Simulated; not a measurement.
# A series in volume scale on Ga

Periodic Kohn-Sham DFT of a crystal at fixed atoms, scaled to volume_scale times the given cell; pressure positive in compression, energy less spherical unpolarised free atoms, largest_vzz the field gradient of largest size among the nuclei. The results are calculated, by an electronic-structure code.

The cell before it is scaled or strained (space group Cmcm, No. 63):
```
CELL_PARAMETERS angstrom
1.45000 -4.06500 0.00000
1.45000 4.06500 0.00000
0.00000 0.00000 3.17000
ATOMIC_POSITIONS crystal
Ga 0.86700 0.13300 0.25000
Ga 0.13300 0.86700 0.75000
```

Settings of every row: method frozen-core PAW; functional PBE; relativity scalar; k mesh 15x15x13; filling fermi-dirac; smearing width 0.05 eV; wave cutoff 420 eV; paw set soft_2.

Atom start moment: 0 on all atoms.

Limits: no gap: field gradients move with the k mesh.

| row | volume scale | V (Å³/atom) | pressure (GPa) | largest V_zz (1e21 V/m^2) |
| --- | --- | --- | --- | --- |
| 1 | 0.9405 | 17.573 | 5.51 | -2.68 |
| 2 | 0.98 | 18.311 | 2.713 | -2.58 |
| 3 | 1 | 18.685 | ? | ? |
| 4 | 1.02 | 19.058 | 0.52 | -2.504 |
| 5 | 1.06 | 19.806 | -1.189 | -2.442 |

Question: what pressure should row 3 give?

Worked fit of pressure. Take u = (V_r/V)^(2/3) − 1 with V_r = 18.684 Å³ an atom, which is twice the finite (Eulerian) strain; such expansions in the strain, on which the Birch-Murnaghan equation of state is built, carry the rest volume and the bulk modulus. The shown rows have u = 0.04172, 0.01353, -0.01313, -0.03813. Least squares give pressure = 1.548 + 82.78 × u + 290.58 × u² GPa; a straight line predicts inner rows, each left out in turn, worse (root mean square 0.29 against 0.019 GPa). The rows lie off it by 0.003, -0.008, 0.009, -0.003 (root mean square 0.0064 GPa). The pressure vanishes at u = -0.0201, or V = 19.26 Å³ an atom, and there the bulk modulus at fixed shape and fractions is B = −V dP/dV = (2/3)(1 + u) dP/du = 46.4 GPa. Letting shape and atoms relax would as a rule lower it, by much in layered, chain or molecular crystals. The withheld row has u = -4e-05, so the fit gives 1.548 + 82.78 × (-4e-05) + 290.58 × (-4e-05)² = 1.545 GPa.

The calculation gave 1.546 GPa. The fit lies 0.001 GPa (0.015 % of the column's range) below it, one unit of the last digit.

The other values of row 3: largest V_zz -2.537 1e21 V/m^2.

Cost: 5 timed runs behind this (inputs of 2 atoms) took 13 to 38 s of wall time each (median 16 s), on one thread (processor not recorded). Launch command: `dft run input.yaml --threads 1 --pin off --max-ram 2048MiB --backend cpu --events-out ev --progress --plain --runs-dir out`. The program was a development build.
